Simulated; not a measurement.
**KI: competing structures**

All numbers below come from DFT PBE, scalar-relativistic, plane waves, PAW. All cells share a 420 eV cutoff and Γ-centred k meshes spaced at most about 0.3 Å⁻¹ (2π included). No spin polarisation.

The zero of energy is the elements' standard structures at the same level; no fitted shifts are applied.

Temperature and zero-point effects are left out. The comparison covers the computed candidates alone. Weakly bound directions are ill-defined at this level, which has no dispersion term (P4/nmm, P4/mmm), and this can change margins and order among such cells. These runs have no spin–orbit coupling, which can matter for I. Kohn–Sham gaps at this level usually fall short of measured ones. The missing spin–orbit coupling can work the other way here. The reference form of I is held partly by dispersion forces, which this level lacks.

Invented guesses and database cells were relaxed alike, and ends that match in structure were merged. ΔE counts from the first row. Coordination counts I atoms around K (those within 1.25 times the shortest such distance or 1.15 times the sum of covalent radii). The ends were matched against large subsets of the Crystallography Open Database and the Materials Project, so a missing match doesn't prove that a structure is unreported.

```tsv
#	reached from	type and space group	atoms	Å³/atom	coordination	ΔE (meV/atom)	gap on mesh (eV)	in databases	checks
1	a cell as deposited in COD	rock salt, Fm-3m (No. 225)	2	46.2	K 6	0	3.86	COD	-
2	a Materials Project cell (its symmetry changed)	nickel arsenide, P6_3/mmc (No. 194)	4	46.4	K 6	19	3.78	Materials Project, symmetry changed	-
3	close-packed metal layers stacked AB, changed on relaxing	P6_3/mmc (No. 194)	4	57.1	K 5	40	3.75	no match	no imaginary mode at Γ (other wave vectors untested)
4	tungsten carbide type (P-6m2)	tungsten carbide, P-6m2 (No. 187)	2	46.6	K 6	44	3.63	no match	-
5	a Materials Project cell	caesium chloride, Pm-3m (No. 221)	2	40.9	K 8	70	3.25	Materials Project	no imaginary mode on a 1×1×2 q mesh
6	ordered vacancies on the anion sites of fluorite	P4/nmm (No. 129)	4	110.0	K 4	136	3.87	no match	-
7	random cell with space group Cmme	P4/mmm (No. 123)	2	83.8	K 4	138	3.65	no match	-
```

The lowest: Space group Fm-3m (No. 225), cubic, a = 7.178 Å. K is surrounded by 6 I at 3.59 Å; I has 6 K at 3.59 Å. Its energy over the elements is −1.503 eV/atom. It is a structure that the Crystallography Open Database (COD) lists.

```
K I
1.0
     0.00000    3.58907    3.58907
     3.58907    0.00000    3.58907
     3.58907    3.58907    0.00000
K I
1 1
Direct
  0.00000 0.00000 0.00000
  0.50000 0.50000 0.50000
```

The second: Space group P6_3/mmc (No. 194), hexagonal, a = 4.970 Å, c = 8.679 Å. K has 6 I at 3.60 Å; around I lie 6 K at 3.60 Å. Counting I atoms around K, the first and the second both have K 6. Cells relaxed within their symmetry can be saddle points.

```xyz
4
Lattice="4.9703 0.0000 0.0000 -2.4851 4.3044 0.0000 0.0000 0.0000 8.6790" Properties=species:S:1:pos:R:3 pbc="T T T"
K     0.0000    0.0000    0.0000
K     0.0000    0.0000    4.3395
I     2.4851    1.4348    6.5092
I     0.0000    2.8696    2.1697
```

Some types were kept out of the candidates beforehand, so the set may lack a known form.
